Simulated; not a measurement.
Simulated. Plane-wave DFT: an element X is put into a periodic supercell of the crystal below and the atoms relax. X is one of the candidates, and is told by the neutral defect's formation energy over the elements (uncorrected), its moments where the run had spin, and its relaxed neighbours, eight at most.

```
cell
1.0
     0.0000    2.1268    2.1268
     2.1268    0.0000    2.1268
     2.1268    2.1268    0.0000
Mg O
1 1
Direct
  0.0000 0.0000 0.0000
  0.5000 0.5000 0.5000
```

- host atoms in supercell: 32
- functional: PBE
- wave cutoff: 420 eV
- k mesh: 2, 2, 2
- k shift: 0.5, 0.5, 0.5 mesh steps
- gaussian smearing: 0.02 eV
- start displacement: 0 angstrom
- electrons started on: no chosen atoms
- candidate elements: Li, S, Cl, Y, Zr, Hf
- found formation energy: 5.201 eV
- found largest move from host sites: 0.156 angstrom

```csv
supercell vector,supercell times a (host cell vectors),supercell times b (host cell vectors),supercell times c (host cell vectors)
A,-1,3,-1
B,3,-1,-1
C,-1,-1,-1
```

```csv
change element,change kind,change place a (host cell vectors),change place b (host cell vectors),change place c (host cell vectors)
X,on O,-0.5,0.5,-0.5
```

| found neighbour element | found neighbour distance (angstrom) |
| --- | --- |
| Mg | 2.283 |
| Mg | 2.283 |
| Mg | 2.283 |
| Mg | 2.283 |
| Mg | 2.283 |
| Mg | 2.283 |

Problem. Which element is X?

Solution. S.

Caveats: the atoms kept the symmetry of the start, so a distorted state could lie lower; the supercell is small.

Time and hardware: 4 timed runs behind this (inputs of 2 to 32 atoms) took 0.51 to 6.1 s of wall time each, on 8 threads of Arm Neoverse V2. Among them: PBE cell relaxation (2 atoms), 1.4 s; PBE single point (32 atoms), 1.6 s; PBE relaxation (32 atoms), 6.1 s. The times give a sense of scale, and aren't a controlled comparison. The machines were shared, so the times are rough. The program was a development build.
